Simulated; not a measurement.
# BaCd: computed DOS

```xyz
2
Lattice="4.2520 0.0000 0.0000 0.0000 4.2520 0.0000 0.0000 0.0000 4.2520" Properties=species:S:1:pos:R:3 pbc="T T T"
Ba    0.0000    0.0000    0.0000
Cd    2.1260    2.1260    2.1260
```

The cell is the one relaxed in the Materials Project (mp-527), not relaxed further here; entries there can be hypothetical.

Spin–orbit coupling is left out, though it moves levels of the heavy atoms by tenths of an eV or more.

These are results of DFT, PBEsol, all-electron LAPW, scalar-relativistic, not measurements.

The runs use a Γ-centred 9×9×9 k mesh, Fermi–Dirac smearing of 0.08 eV, basis error target 1 meV/atom, no spin polarisation.

States per eV and cell, averaged over 0.4 eV, from -5.0 to 2.0 eV, with energies (bin centres) from the Fermi level; empty bins are left out. 

| E (eV) | total |
| --- | --- |
| -4.9 | 0.11 |
| -4.5 | 0.29 |
| -4.1 | 0.47 |
| -3.7 | 0.86 |
| -3.3 | 2.43 |
| -2.9 | 0.62 |
| -2.5 | 0.17 |
| -2.1 | 0.05 |
| -1.7 | 0.09 |
| -1.3 | 0.35 |
| -0.9 | 0.96 |
| -0.5 | 2.49 |
| -0.1 | 1.59 |
| 0.3 | 1.53 |
| 0.7 | 2.54 |
| 1.1 | 0.80 |
| 1.5 | 2.83 |
| 1.9 | 2.83 |

Run time: the run behind this (2 atoms in its input) took 15 s (wall time) on one thread (processor not recorded). Launch command: `dft run input.yaml --threads 1 --pin off --max-ram 2048MiB --backend cpu --events-out ev --progress --plain --runs-dir out`. The program was a development build.
